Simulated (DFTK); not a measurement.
# TiRh (P4/mmm) in DFTK: equation of state

How stiff is TiRh in PBEsol, and what volume does it want? The cell is scaled to several volumes.

Program: DFTK 0.8.2. These are calculated values, not measurements. Logs are shortened: lines on timing, memory, paths and dates and some standing lists are left out, and cuts for length are marked.

## Step 1: Starting point

The structure is tetragonal, space group P4/mmm (No. 123). The conventional cell has a = 2.988 Å, b = 2.988 Å, c = 3.350 Å, α = 90.00°, β = 90.00°, γ = 90.00°. Around Rh (site symmetry 4/mmm) lie 8 Ti at 2.70 Å and 4 Rh at 2.99 Å. Around Ti (site symmetry 4/mmm) lie 8 Rh at 2.70 Å and 4 Ti at 2.99 Å.

## Step 2: Equation of state, PBEsol

run.jl

```julia
using DFTK
using PseudoPotentialData
using Unitful, UnitfulAtomic
using LinearAlgebra, Printf
include("save.jl")
disable_threading()

# lattice vectors are the columns
lattice = austrip(1u"Å") * [         2.988            0.0            0.0;
                      0.0          2.988            0.0;
                      0.0            0.0           3.35]
symbols   = [:Rh, :Ti]
positions = [[0.0, 0.0, 0.0],
             [0.5, 0.5, 0.5]]
pseudopotentials = PseudoFamily("dojo.nc.sr.pbesol.v0_4_1.standard.upf")
elements = Dict(s => ElementPsp(s, pseudopotentials) for s in unique(symbols))
atoms    = [elements[s] for s in symbols]

build_model(lattice, positions; symmetries=true) =
    model_DFT(lattice, atoms, positions;
              functionals=PBEsol(),
              temperature=austrip(0.05u"eV"),
              smearing=Smearing.FermiDirac(),
              symmetries)
Ecut  = 44.0  # hartree
kgrid = [9, 9, 8]
tol   = 1e-6
to_GPa = ustrip(uconvert(u"GPa", 1u"hartree/bohr^3"))

results["points"] = []
for scale in [0.94, 0.96, 0.98, 1.0, 1.02, 1.04, 1.06]
    println("\n=== scale = ", scale)
    model = build_model(cbrt(scale) * lattice, positions)
    basis = PlaneWaveBasis(model; Ecut, kgrid)
    t0 = time()
    scfres = self_consistent_field(basis;
                                   tol,
                                   nbandsalg=AdaptiveBands(model; n_bands_converge=19))
    seconds = time() - t0
    @printf "SCF: %d iterations, %.1f s\n" scfres.n_iter seconds
    forces = compute_forces_cart(scfres)
    stress = compute_stresses_cart(scfres)
    @printf "V = %.5f Å^3  F = %.8f Ha  max force = %.5f eV/Å  p = %.4f GPa\n" ustrip(auconvert(u"Å^3", model.unit_cell_volume)) scfres.energies.total ustrip(auconvert(u"eV/Å", maximum(norm, forces))) (-tr(stress) / 3 * to_GPa)
    push!(results["points"], save_scf!(scfres; forces, stress, d=Dict{String,Any}("seconds" => seconds, "n_matvec" => get(scfres, :n_matvec, 0))))
end

# third-order Birch-Murnaghan fit in x = V^(-2/3)
V = [0.94, 0.96, 0.98, 1.0, 1.02, 1.04, 1.06] * abs(det(lattice))
E = [p["total"] for p in results["points"]]
x = V .^ (-2 / 3)
c = [x .^ 0 x x .^ 2 x .^ 3] \ E
Δ = c[3]^2 - 3c[2] * c[4]
if Δ > 0
    x0 = (-c[3] + sqrt(Δ)) / 3c[4]
    B0 = 4 / 9 * x0^(7 / 2) * (2c[3] + 6c[4] * x0)
    @printf "V0 = %.4f Å^3  B0 = %.2f GPa\n" ustrip(auconvert(u"Å^3", x0^(-3 / 2))) B0 * to_GPa
end
```

Potentials or basis: dojo.nc.sr.pbesol.v0_4_1.standard.upf (PBEsol).

The run is started by

```sh
julia --threads=1 run.jl  # save.jl only writes the numbers to a file and isn't shown; printed stress counts tension as positive; times include loading and compiling
```

The program printed:

```text
=== scale = 0.94
n     Energy            log10(ΔE)   log10(Δρ)   Diag   Δtime
---   ---------------   ---------   ---------   ----   ------
  1   -176.3008658967                   -0.44    4.7    11.5s
  2   -176.5576874313       -0.59       -0.93    2.0    6.31s
  3   -176.5684114628       -1.97       -1.31    2.6    6.66s
  4   -176.5710413464       -2.58       -1.65    2.0    6.09s
  5   -176.5714180535       -3.42       -2.11    1.9    5.33s
  6   -176.5714555421       -4.43       -2.63    2.1    6.35s
  7   -176.5714615328       -5.22       -3.14    2.5    6.10s
  8   -176.5714617380       -6.69       -3.81    2.1    6.22s
  9   -176.5714617655       -7.56       -4.32    2.9    6.35s
 10   -176.5714617671       -8.80       -4.86    2.0    5.31s
[... 70 further cycles ...]
  4   -176.5658942279       -2.41       -1.57    2.0    7.97s
  5   -176.5664942138       -3.22       -2.04    2.0    6.50s
  6   -176.5665309816       -4.43       -2.47    1.6    7.06s
  7   -176.5665447904       -4.86       -3.05    2.6    8.32s
  8   -176.5665451040       -6.50       -3.67    2.0    7.00s
  9   -176.5665451461       -7.38       -4.29    2.5    8.24s
 10   -176.5665451481       -8.70       -4.78    2.2    7.28s
 11   -176.5665451484       -9.46       -5.32    2.1    7.49s
 12   -176.5665451484      -10.70       -5.84    2.7    7.44s
 13   -176.5665451484      -11.47       -6.46    2.4    8.08s
SCF: 13 iterations, 107.0 s
V = 31.70384 Å^3  F = -176.56654515 Ha  max force = 0.00000 eV/Å  p = -15.7997 GPa
V0 = 28.9133 Å^3  B0 = 209.55 GPa
```

Run time: 20 min. Hardware: 1 thread of Intel Xeon 6975P-C (Granite Rapids), shared host; peak memory 2.2 GiB.

What came out:

```yaml
Equilibrium_volume: 14.46 Å³/atom
Bulk_modulus_at_fixed_shape_and_positions: 210 GPa
Pressure_derivative_of_the_bulk_modulus: 4.5
```

Energy against volume, from the lowest point:
```
volume (Å³/atom)  energy (meV/atom)
          14.057               7.12
          14.356               0.00
          14.656               1.28
          14.955              10.08
          15.254              25.61
          15.553              47.13
          15.852              74.02
```

Caveat: the cell was scaled at fixed shape and fractional positions, which overstates the stiffness of a crystal with free parameters, most of all of layers and chains.

## Step 3: Single point, PBEsol, 14.06 Å³/atom (volume scaled by 0.94)

run.jl is that of step 2.

Potentials or basis: dojo.nc.sr.pbesol.v0_4_1.standard.upf (PBEsol).

The run is started by

```sh
julia --threads=1 run.jl  # one pass of the loop, scale = 0.94; save.jl only writes the numbers to a file and isn't shown; printed stress counts tension as positive; times include loading and compiling
```

It took 79 s on 1 thread of Intel Xeon 6975P-C (Granite Rapids), shared host.

It converged, with:

```
Free energy            : -4804.7542 eV
Pressure               : 6.2 GPa
Band gap on the k mesh : none (metal or under the smearing width)
```

## Step 4: Single point, PBEsol, 14.36 Å³/atom (volume scaled by 0.96)

run.jl is that of step 3.

The run is started by

```sh
julia --threads=1 run.jl  # one pass of the loop, scale = 0.96; save.jl only writes the numbers to a file and isn't shown; printed stress counts tension as positive; times include loading and compiling
```

Run time: 77 s. Hardware: 1 thread of Intel Xeon 6975P-C (Granite Rapids), shared host.

The run converged. Its results:

```
Free energy            : -4804.7685 eV
Pressure               : 1.4 GPa
Band gap on the k mesh : none (metal or under the smearing width)
```

## Step 5: Single point, PBEsol, 14.66 Å³/atom (volume scaled by 0.98)

run.jl is that of step 4.

The run is started by

```sh
julia --threads=1 run.jl  # one pass of the loop, scale = 0.98; save.jl only writes the numbers to a file and isn't shown; printed stress counts tension as positive; times include loading and compiling
```

Wall time 86 s (1 thread of Intel Xeon 6975P-C (Granite Rapids), shared host).

It converged, with:

```yaml
Free_energy: -4804.7659 eV
Pressure: -2.8 GPa
Band_gap_on_the_k_mesh: none (metal or under the smearing width)
```

## Step 6: Single point, PBEsol, 14.95 Å³/atom

run.jl is that of step 5.

Potentials or basis: dojo.nc.sr.pbesol.v0_4_1.standard.upf (PBEsol).

The run is started by

```sh
julia --threads=1 run.jl  # one pass of the loop, scale = 1.0; save.jl only writes the numbers to a file and isn't shown; printed stress counts tension as positive; times include loading and compiling
```

Run time: 94 s. Hardware: 1 thread of Intel Xeon 6975P-C (Granite Rapids), shared host.

The run converged. Its results:

| Quantity | Value |
| --- | --- |
| Free energy | -4804.7483 eV |
| Pressure | -6.7 GPa |
| Band gap on the k mesh | none (metal or under the smearing width) |

## Step 7: Single point, PBEsol, 15.25 Å³/atom (volume scaled by 1.02)

run.jl is that of step 6.

The run is started by

```sh
julia --threads=1 run.jl  # one pass of the loop, scale = 1.02; save.jl only writes the numbers to a file and isn't shown; printed stress counts tension as positive; times include loading and compiling
```

Wall time 2 min (1 thread of Intel Xeon 6975P-C (Granite Rapids), shared host).

The run converged. Its results:

```
Free energy            : -4804.7173 eV
Pressure               : -10.1 GPa
Band gap on the k mesh : none (metal or under the smearing width)
```

## Step 8: Single point, PBEsol, 15.55 Å³/atom (volume scaled by 1.04)

run.jl is that of step 7.

The run is started by

```sh
julia --threads=1 run.jl  # one pass of the loop, scale = 1.04; save.jl only writes the numbers to a file and isn't shown; printed stress counts tension as positive; times include loading and compiling
```

Wall time 2.2 min (1 thread of Intel Xeon 6975P-C (Granite Rapids), shared host).

The run converged. Its results:

| Item | Value |
| --- | --- |
| Free energy | -4804.6742 eV |
| Pressure | -13.1 GPa |
| Band gap on the k mesh | none (metal or under the smearing width) |

## Step 9: Single point, PBEsol, 15.85 Å³/atom (volume scaled by 1.06)

run.jl is that of step 8.

Potentials or basis: dojo.nc.sr.pbesol.v0_4_1.standard.upf (PBEsol).

The run is started by

```sh
julia --threads=1 run.jl  # one pass of the loop, scale = 1.06; save.jl only writes the numbers to a file and isn't shown; printed stress counts tension as positive; times include loading and compiling
```

It took 1.8 min on 1 thread of Intel Xeon 6975P-C (Granite Rapids), shared host.

It converged, with:

```
Free energy            : -4804.6205 eV
Pressure               : -15.8 GPa
Band gap on the k mesh : none (metal or under the smearing width)
```
